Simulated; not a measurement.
## What a change of settings does to a run on KBr

Structure from Materials Project entry mp-23251 (possibly hypothetical), not relaxed further. The listed cell was then made from it by scaling, straining or moving an atom.

First run: DFT, r2SCAN, all-electron LAPW, scalar-relativistic.

Command: `dft run input.yaml --threads 1 --pin off --max-ram 2048MiB --backend cpu --events-out ev --progress --plain --runs-dir out` The run took 8.5 s on 1 thread of Arm Neoverse V2 (shared host).

```yaml
crystal:
  lattice:
    - [-0.0988362291, 3.2451228552, 3.2451228552]
    - [3.2451228552, -0.0988362291, 3.2451228552]
    - [3.2451228552, 3.2451228552, -0.0988362291]
  atoms:
    - { symbol: K, position: [0.0, 0.0, 0.0] }
    - { symbol: Br, position: [0.5, 0.5, 0.5] }
kpoints:
  mp_grid: { grid: [7, 7, 7] }
scf:
  occupations: { method: fermi_dirac, width: 0.02 }
hamiltonian:
  xc: r2scan
  pseudopotentials: { kind: all_electron, lapw: { basis_error: 0.0005 } }
output:
  forces: true
  stress: true
  eigenvalues: true
```

Result: converged; pressure 0.13 GPa; gap on the k mesh 5.02 eV (the mesh can miss the band edges); 7 SCF iterations.

A second input differs as follows:

```diff
@@ -11,4 +11,6 @@
 scf:
   occupations: { method: fermi_dirac, width: 0.02 }
+  mixing: { algorithm: anderson, beta: 0.001, ndim: 1 }
+  max_iter: 60
 hamiltonian:
   xc: r2scan
```

**Question.** Does the change harm the result?

**Answer.** Not here: the run converged; energy at zero smearing 0.0 meV/atom from the first run; pressure 0.13 GPa; gap on the k mesh 5.02 eV (the mesh can miss the band edges); 37 SCF iterations, so the odd setting did no harm in this case.
